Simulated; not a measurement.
A plane-wave DFT run (scalar-relativistic PAW potentials unless the input names others): input and command.

```yaml
crystal:
  lattice:
    - [0.0, 3.2704596519, 3.2704596519]
    - [3.2704596519, 0.0, 3.2704596519]
    - [3.2704596519, 3.2704596519, 0.0]
  atoms:
    - { symbol: In, position: [0.25, 0.25, 0.25] }
    - { symbol: In, position: [0.75, 0.75, 0.75] }
    - { symbol: Pt, position: [0.0, 0.0, 0.0] }
basis:
  ecutwfc: 420
  ecutrho_ratio: 9
kpoints:
  mp_grid: { grid: [12, 12, 12] }
hamiltonian:
  xc: pbe
scf:
  occupations: { method: fermi_dirac, width: 0.025 }
output:
  forces: true
  eigenvalues: true
  stress: true
```

```bash
dft run input.yaml --threads 1 --pin off --max-ram 2560MiB --backend cpu --events-out ev --progress --plain --runs-dir out
```

Abridged log:
```
Basis set: ecut = 420 eV, 1363 PW (Γ), exchange–correlation on 96×96×96 points (8 copies of the dense FFT grid, shifted against one another)
Bands: 27, of which v1, the nominal top of the filled ones, is band 22 counted from 1 (21 counted from 0)
Symmetry: 48 space group operations
k-points: 72 of 1728
SCF iter   1: F=—  HF=-23720.108781 eV  |F-HF|=—  |Δ(HF+E_count)|=         —  Δρ=1.11e-3  dr2=9.78e-4  ethr=1.77e-3  ⟨swp⟩=6.3  Hψ=8151  notcnv=0
SCF iter   2: F=—  HF=-23720.109435 eV  |F-HF|=—  |Δ(HF+E_count)|=   6.54e-4  Δρ=5.56e-4  dr2=2.45e-4  ethr=2.22e-6  ⟨swp⟩=2.7  Hψ=4665  notcnv=0  defer=44
SCF iter   3: F=—  HF=-23720.109399 eV  |F-HF|=—  |Δ(HF+E_count)|=   3.64e-5  Δρ=1.52e-4  dr2=1.92e-5  ethr=5.57e-7  ⟨swp⟩=2.0  Hψ=3387  notcnv=0  defer=44
SCF iter   4: F=—  HF=-23720.109399 eV  |F-HF|=—  |Δ(HF+E_count)|=   2.63e-7  Δρ=2.30e-5  dr2=5.30e-7  ethr=4.37e-8  ⟨swp⟩=2.0  Hψ=2392  notcnv=0  defer=44
SCF iter   5: F=-23720.109399 eV  HF=-23720.109399 eV  |F-HF|=1.25e-8  |Δ(HF+E_count)|=   2.39e-7  Δρ=6.78e-6  dr2=2.22e-8  ethr=1.20e-9  ⟨swp⟩=2.0  Hψ=3137  notcnv=0  defer=44
SCF iter   6: F=-23720.109399 eV  HF=-23720.109399 eV  |F-HF|=1.02e-9  |Δ(HF+E_count)|=   2.24e-9  Δρ=1.25e-6  dr2=8.45e-10  ethr=5.04e-11  ⟨swp⟩=3.8  Hψ=7507  notcnv=0
SCF 1 converged in 6 iterations: F = -23720.109399 eV  dr2 = 8.45e-10
SCF converged after 6 iterations
Free energy (F): -23720.109399 eV
Harris-Foulkes:  -23720.109399 eV  (|F-HF|=1.02e-9)
Internal energy: -23720.106827 eV  (E = F + TS)
E sigma→0 (E₀):  -23720.108113 eV
Entropy (-TS):   -0.002573 eV (-0.858 meV/atom)
Fermi energy:    12.208860 eV
--- Forces (eV/Å), atoms counted from 1 ---
  atom   1  In     0.00000000     0.00000000     0.00000000
  atom   2  In     0.00000000     0.00000000     0.00000000
  atom   3  Pt     0.00000000     0.00000000     0.00000000
--- Stress (GPa, compression-positive) ---
       -2.524351       0.000000       0.000000
        0.000000      -2.524351       0.000000
        0.000000       0.000000      -2.524351
  P = ⅓ Tr σ = -2.5244 GPa (-25.244 kbar)
```

Apart from outputs and empty bands, the input differs from a reference run on usual settings in scf.occupations.method: "gaussian" → "fermi_dirac"; scf.occupations.width: 0.1 → 0.025; basis.ecutrho_ratio: not typed → 9. The reference, at the same geometry (not necessarily relaxed), gave pressure -2.49 GPa, largest force 0.000 eV/Å, no gap on the mesh. This run converged in 6 SCF iterations (reference: 6) with an energy at zero smearing 0.05 meV/atom below the reference's, pressure -2.52 GPa, largest force 0.000 eV/Å, no gap on the mesh.

It took 6.2 s on 1 thread of Arm Neoverse V2, with other jobs on the host, peak memory 0.48 GiB.